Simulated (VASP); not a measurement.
## GaP: relaxation of cell and atoms with PBEsol+rVV10

The system is GaP.

```
Ga P
1.0
     3.84172    0.00000    0.00000
    -1.92086    3.32703    0.00000
     0.00000    0.00000    6.33293
Ga P
2 2
Cartesian
  0.0000 2.2180 0.0003
  1.9209 1.1090 3.1668
  0.0000 2.2180 2.3682
  1.9209 1.1090 5.5346
```

Measurements of this composition are mostly on another form, of space group No. 216.

```
Program                : VASP 6.6.1
Task                   : relaxation of cell and atoms
Functional             : PBEsol
Dispersion             : rVV10
Potentials or basis    : VASP PAW PBE potentials, release 64 (Ga_d, P)
Cutoff                 : 600 eV
k mesh                 : 8 × 8 × 4
Occupations            : fermi-dirac, width 0.05 eV
Spin                   : no spin polarisation
Further INCAR settings : ALGO = Normal; EDIFF = 1e-07; IBRION = 2; EDIFFG = -0.02; NSW = 40; ISIF = 3
```

| Property | Result |
| --- | --- |
| Relaxed volume | 20.00 Å³/atom |
| Relaxed cell | a = 3.827 Å, b = 3.827 Å, c = 6.308 Å, α = 90.00°, β = 90.00°, γ = 120.00° |
| Space group after relaxing (to 0.05 Å) | P6_3mc (No. 186) |
| Energy gained by relaxing | 0.8 meV/atom |
| Ionic steps | 3 |
| Pressure after relaxing | 0.0 GPa |
| Band gap on the k mesh | 1.29 eV, direct |

Forces on the atoms (eV/Å):
```
Ga   0.000  0.000  0.003
Ga   0.000  0.000  0.003
P    0.000  0.000 -0.003
P    0.000  0.000 -0.003
```

The path:
| step | energy change (eV) | largest force (eV/Å) | pressure (GPa) | volume (Å³) |
| --- | --- | --- | --- | --- |
| 1 | 0.0000 | 0.0015 | -1.13 | 80.94 |
| 2 | -0.0015 | 0.0066 | 0.76 | 79.28 |
| 3 | -0.0031 | 0.0029 | -0.03 | 80.01 |

Final structure:
```
Ga P
1.0
     3.82689    0.00000    0.00000
    -1.91344    3.31418    0.00000
     0.00000    0.00000    6.30820
Ga P
2 2
Direct
  0.33333 0.66667 0.00005
  0.66667 0.33333 0.50005
  0.33333 0.66667 0.37395
  0.66667 0.33333 0.87395
```

Levels at points of the mesh, in eV from the valence-band top:
| k point | band 15 | band 16 | band 17 | band 18 | band 19 | band 20 | band 21 | band 22 |
| --- | --- | --- | --- | --- | --- | --- | --- | --- |
| (0.00, 0.00, 0.00) | -1.28 | -0.19 | 0.00 | 0.00 | 1.29 | 1.85 | 3.57 | 3.57 |
| (0.50, 0.00, 0.00) | -4.33 | -2.83 | -2.58 | -1.24 | 1.37 | 2.82 | 3.68 | 4.55 |
| (0.00, 0.00, 0.50) | -0.72 | -0.72 | -0.72 | -0.72 | 2.08 | 2.08 | 4.35 | 4.35 |
| (0.50, 0.00, 0.50) | -2.24 | -2.24 | -2.17 | -2.17 | 1.57 | 1.57 | 2.90 | 2.90 |

It took 3.5 min on 1 thread of Intel(R) Xeon(R) 6975P-C (Granite Rapids), on a shared host, peak memory 0.46 GiB.

Caveat: the PAW data sets were made with another functional, which shifts forces and pressure a little. A k mesh can miss the band edges.
